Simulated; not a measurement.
**ZnCdSeS under changes of volume**

One of the cells (24.940 Å³/atom); the others are scaled copies at fixed shape and fractional positions:

```
CELL_PARAMETERS angstrom
4.10752 0.00000 0.00000
-2.05376 3.55722 0.00000
0.00000 0.00000 6.82765
ATOMIC_POSITIONS crystal
Cd 0.00000 0.00000 0.51697
Se 0.33333 0.66667 0.35357
Zn 0.33333 0.66667 0.98950
S 0.00000 0.00000 0.89196
```

The cell comes from a database or a generator and needn't be the stable form of this composition.

| Property | Result |
| --- | --- |
| Program | unnamed code |
| Functional | PBE |
| Potentials or basis | all-electron LAPW, scalar-relativistic |
| Cutoff | 301 eV (chosen from the basis error) |
| Basis error allowed | 0.001 eV/atom |
| k mesh | 8 × 8 × 4 |
| Occupations | fermi-dirac, width 0.05 eV |
| Spin | no spin polarisation |

| volume (Å³/atom) | energy over the lowest point (meV/atom) | pressure (GPa) | gap on the mesh (eV) | largest force (eV/Å) |
| --- | --- | --- | --- | --- |
| 23.444 | 12.65 | 3.3 | 0.76 | 0.140 |
| 23.943 | 4.46 | 1.9 | 0.70 | 0.095 |
| 24.442 | 0.39 | 0.7 | 0.64 | 0.053 |
| 24.940 | 0.00 | -0.4 | 0.58 | 0.036 |
| 25.439 | ? | ? | ? | ? |
| 25.938 | 8.74 | -2.3 | 0.48 | 0.083 |
| 26.437 | 17.21 | -3.1 | 0.43 | 0.103 |

What does the run at 25.439 Å³/atom give?

Energy over the lowest point 2.90 meV/atom; pressure -1.4 GPa; gap on the mesh 0.53 eV; largest force 0.060 eV/Å.

Worked out: A Birch-Murnaghan fit of order 3 (a polynomial in V^(-2/3)) to the other rows has its minimum at 24.75 Å³/atom with B0 = V·E''(V) = 55 GPa and B' = 4.6 at fixed shape and positions, which overstates the stiffness. It gives 2.90 meV/atom at 25.439 Å³/atom, against the run's 2.90, and -dE/dV = -1.4 GPa, against -1.4. A straight line through the other rows of the gap, of slope -2.74 eV per unit of ln V (its deformation potential), gives 0.53 eV, against the run's 0.53.

Energies are extrapolated to zero smearing.

Spin-orbit coupling on Cd, Se is left out.

The runs don't all hold the same shells in valence.

Cost: 7 timed runs behind this (PBE single point; inputs of 4 atoms) took 53 to 63 s of wall time each (median 61 s), on 2 threads of Arm Neoverse V1. Launch command: `dft run input.yaml --threads 2 --pin off --max-ram 6144MiB --backend cpu --events-out ev --progress --plain --runs-dir out`. The hosts were shared with other jobs. The program was a development build.
